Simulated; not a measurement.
**Ga₂Au: all-electron results**

```yaml
crystal:
  lattice:
    - [0.00000, 3.03150, 3.03150]
    - [3.03150, 0.00000, 3.03150]
    - [3.03150, 3.03150, 0.00000]
  atoms:
    - { symbol: Ga, position: [0.25000, 0.25000, 0.25000] }
    - { symbol: Ga, position: [0.75000, 0.75000, 0.75000] }
    - { symbol: Au, position: [0.00000, 0.00000, 0.00000] }
```

Atoms are numbered in the order listed.

The geometry is COD entry 9009000, unchecked; take it as a test cell.

Spin–orbit coupling is left out, though it moves levels of the heavy atoms by tenths of an eV or more.

All numbers are computed: DFT, PBE, all-electron LAPW, scalar-relativistic; DFT, PBE, PAW with the program's default frozen-core files, scalar-relativistic.

For LAPW: a Γ-centred 10×10×10 k mesh, Fermi–Dirac smearing of 0.05 eV, basis error target 1 meV/atom, no spin polarisation. PAW takes a cutoff of 420 eV at this cell. The runs share mesh, smearing and spin set-up. Values come from LAPW unless marked.

```
Band gap        : none: with an odd electron count and no spin polarisation the bands can't all be full, a metal in this set-up (spin order or a larger cell could open a gap)
Volume per atom : 18.57 Å³
```

Q: Pressure at this cell: what does the calculation give?

A: 60.8 kbar.

Q: Give the computed value. Bader charges (from the PAW run).

A: Ga1 +0.54, Au3 -1.09 e.

Q: Predict this quantity. Density of states at the Fermi level (0.2 eV bin).

A: 0.86 states/eV per cell.

Q: Löwdin charges (with 0.13 e of the cell spilling out of the atomic basis, so their sizes and signs hang on that basis): what does the calculation give?

A: Ga1 -0.33, Au3 0.80 e.

Of two timed runs behind this (inputs of 3 atoms), the shorter took 33 s of wall time and the longer 60 s, on one thread (processor not recorded). The program was a development build.
